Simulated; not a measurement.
# CuH: projected DOS by orbital

```yaml
crystal:
  lattice:
    - [2.89300, 0.00000, 0.00000]
    - [-1.44650, 2.50541, 0.00000]
    - [0.00000, 0.00000, 4.61400]
  atoms:
    - { symbol: Cu, position: [0.33333, 0.66667, 0.00000] }
    - { symbol: Cu, position: [0.66667, 0.33333, 0.50000] }
    - { symbol: H, position: [0.33333, 0.66667, 0.38500] }
    - { symbol: H, position: [0.66667, 0.33333, 0.88500] }
```

Atom numbers follow the list: Cu1, Cu2, H3, H4.

The geometry is COD entry 9008866, unchecked; take it as a test cell.

All numbers below come from an electronic-structure code, DFT, PBE, all-electron LAPW, scalar-relativistic.

The runs use a Γ-centred 13×13×7 k mesh, Fermi–Dirac smearing of 0.05 eV, basis error target 1 meV/atom, no spin polarisation.

States per eV for one atom of each kind, in 0.4 eV bins named by their centres, from the valence-band top, projected on a minimal set of Löwdin-orthogonalised atomic shells; orbitals are real harmonics on the Cartesian axes, equal curves share a column, and empty bins are left out, as is all above 2.9 eV, near the top of the computed bands.

Cu1 3d:

```
# E all dz2 dxz=dyz dx2-y2=dxy
-9.2 0.01 0.00 0.00 0.00
-8.8 0.02 0.01 0.00 0.00
-8.4 0.03 0.01 0.00 0.01
-8.0 0.07 0.02 0.01 0.02
-7.6 0.15 0.05 0.01 0.04
-7.2 0.25 0.09 0.02 0.06
-6.8 0.49 0.17 0.05 0.11
-6.4 0.23 0.08 0.02 0.05
-4.0 2.90 0.29 0.80 0.50
-3.6 1.79 0.33 0.31 0.42
-3.2 6.14 1.41 1.25 1.12
-2.8 3.94 0.60 0.81 0.86
-2.4 5.96 1.14 1.24 1.17
-2.0 0.94 0.20 0.17 0.20
-1.6 0.58 0.14 0.09 0.14
-1.2 0.46 0.13 0.06 0.11
-0.8 0.37 0.12 0.04 0.08
-0.4 0.17 0.07 0.02 0.03
0.0 0.01 0.00 0.00 0.00
0.8 0.01 0.01 0.00 0.00
1.2 0.01 0.01 0.00 0.00
1.6 0.05 0.01 0.01 0.01
2.0 0.07 0.01 0.01 0.02
2.4 0.05 0.01 0.01 0.01
```

Cu1 4s:

```
# E all
-10.8 0.02
-10.4 0.06
-10.0 0.07
-9.6 0.09
-9.2 0.09
-8.8 0.11
-8.4 0.12
-8.0 0.13
-7.6 0.14
-7.2 0.11
-6.8 0.06
-6.4 0.01
-4.0 0.20
-3.6 0.09
-3.2 0.06
-2.8 0.02
-2.4 0.03
-2.0 0.07
-1.6 0.06
-1.2 0.05
-0.8 0.04
-0.4 0.01
0.8 0.01
1.2 0.03
1.6 0.19
2.0 0.31
2.4 0.28
```

H3 1s:

```
# E all
-10.8 0.02
-10.4 0.04
-10.0 0.06
-9.6 0.08
-9.2 0.10
-8.8 0.13
-8.4 0.17
-8.0 0.23
-7.6 0.37
-7.2 0.48
-6.8 0.72
-6.4 0.29
-4.0 0.04
-3.6 0.02
-3.2 0.06
-2.8 0.03
-2.4 0.02
-2.0 0.08
-1.6 0.12
-1.2 0.16
-0.8 0.18
-0.4 0.11
0.0 0.01
1.6 0.02
2.0 0.05
2.4 0.05
```

The run behind this (4 atoms in its input) took 41 s (wall time) on one thread (processor not recorded). The program was a development build.
